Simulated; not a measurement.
VClO: the effect of functional

VClO:

```
CELL_PARAMETERS angstrom
3.30000 0.00000 0.00000
0.00000 3.78000 0.00000
0.00000 0.00000 7.91000
ATOMIC_POSITIONS crystal
V 0.50000 0.00000 0.88520
V 0.00000 0.50000 0.11480
Cl 0.00000 0.00000 0.67210
Cl 0.50000 0.50000 0.32790
O 0.00000 0.00000 0.04580
O 0.50000 0.50000 0.95420
```

Alike in all runs:

- Program: an electronic-structure code
- Task: band structure
- Potentials or basis: built-in PAW
- k mesh: 6 × 5 × 3
- Occupations: fermi-dirac, width 0.05 eV
- Spin: collinear spin, ferromagnetic start
- Starting moments: [2.0, 2.0, 0.0, 0.0, 0.0, 0.0] μB

```csv
functional,cutoff,gap on the mesh (eV),pressure (GPa),largest force (eV/Å)
revPBE,420 eV (not typed: the program's choice for these potentials),?,?,?
BLYP,420 eV (not typed: the program's choice for these potentials),none,5.8,0.34
r2SCAN,500 eV (not typed: the program's choice for these potentials),0.30,1.0,0.12
```

Q: What does the run with functional revPBE give?

A: gap on the mesh none; pressure 4.3 GPa; largest force 0.34 eV/Å.

Caveats: the PAW data sets come from PBE, with cores solved anew for the run's functional, which leaves a small shift of forces and pressure; semilocal functionals often make such compounds metallic where correlation or magnetic order opens a gap, which also shifts bond lengths (some runs); the magnetic or orbital state may not be the lowest (some runs); the k mesh misses the band edges, so the gap on the mesh is wider than the one along the path (some runs).

A gap of «none» marks a metal or a gap under the smearing width.

Wall time of the runs with 6 atoms in the input: BLYP band structure, 20 s; revPBE band structure, 29 s; r2SCAN band structure, 57 s. They ran on 2 threads of Arm Neoverse V2. Launch command: `dft run input.yaml --threads 2 --pin off --max-ram 5632MiB --backend cpu --events-out ev --progress --plain --runs-dir out`. The times give a sense of scale, and aren't a controlled comparison. The hosts were shared, so the times are rough. The program was a development build.
